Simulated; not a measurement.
Crystal: InBi.

```
CELL_PARAMETERS angstrom
4.95890 0.00000 0.00000
0.00000 4.95890 0.00000
0.00000 0.00000 4.83960
ATOMIC_POSITIONS crystal
Bi 0.50000 0.00000 0.60820
Bi 0.00000 0.50000 0.39180
In 0.50000 0.50000 0.00000
In 0.00000 0.00000 0.00000
```

| Property | Result |
| --- | --- |
| Program | unnamed code |
| Task | relaxation of cell and atoms |
| Functional | r2SCAN |
| Potentials or basis | built-in PAW |
| Cutoff | 500 eV (not typed: the program's choice for these potentials) |
| k mesh | 6 × 6 × 6 |
| Occupations | fermi-dirac, width 0.05 eV |
| Spin | no spin polarisation |

At the start: volume 29.75 Å³/atom.

Task: Where does the relaxation end?

Result: It ends after 8 steps and the volume is 31.35 Å³/atom (+5.4 %); space group P4/nmm (No. 129, to 0.05 Å).

Step by step:
```tsv
step	energy change (eV)	largest force (eV/Å)	volume (Å³)
1	0.0000	0.2525	119.01
2	-0.0434	0.0270	123.14
3	-0.0569	0.0112	124.62
4	-0.0639	0.0373	124.81
5	-0.0643	0.0303	125.14
6	-0.0645	0.0066	125.70
7	-0.0646	0.0006	125.41
8	-0.0663	0.0007	125.41
```

Final structure:
```cif
data_structure
_symmetry_space_group_name_H-M 'P 1'
_symmetry_Int_Tables_number 1
_cell_length_a 4.9040
_cell_length_b 4.9040
_cell_length_c 5.2149
_cell_angle_alpha 90.000
_cell_angle_beta 90.000
_cell_angle_gamma 90.000
_cell_volume 125.41
loop_
_atom_site_label
_atom_site_type_symbol
_atom_site_fract_x
_atom_site_fract_y
_atom_site_fract_z
_atom_site_occupancy
Bi1 Bi 0.50000 0.00000 0.64051 1
Bi2 Bi 0.00000 0.50000 0.35949 1
In1 In 0.50000 0.50000 0.00000 1
In2 In 0.00000 0.00000 0.00000 1
```

Caveat: the plane-wave basis is chosen anew once the cell has moved, so the energies of steps on either side of that aren't comparable; the PAW data sets come from PBE, with cores solved anew for the run's functional, which leaves a small shift of forces and pressure.

The r2SCAN cell relaxation behind this (4 atoms in its input) took 90 s on 2 threads of Arm Neoverse V1, with a peak memory of 0.73 GiB. Launch command: `dft run input.yaml --threads 2 --pin off --max-ram 5120MiB --backend cpu --events-out ev --progress --plain --runs-dir out`. The host was shared, and the program was a development build.
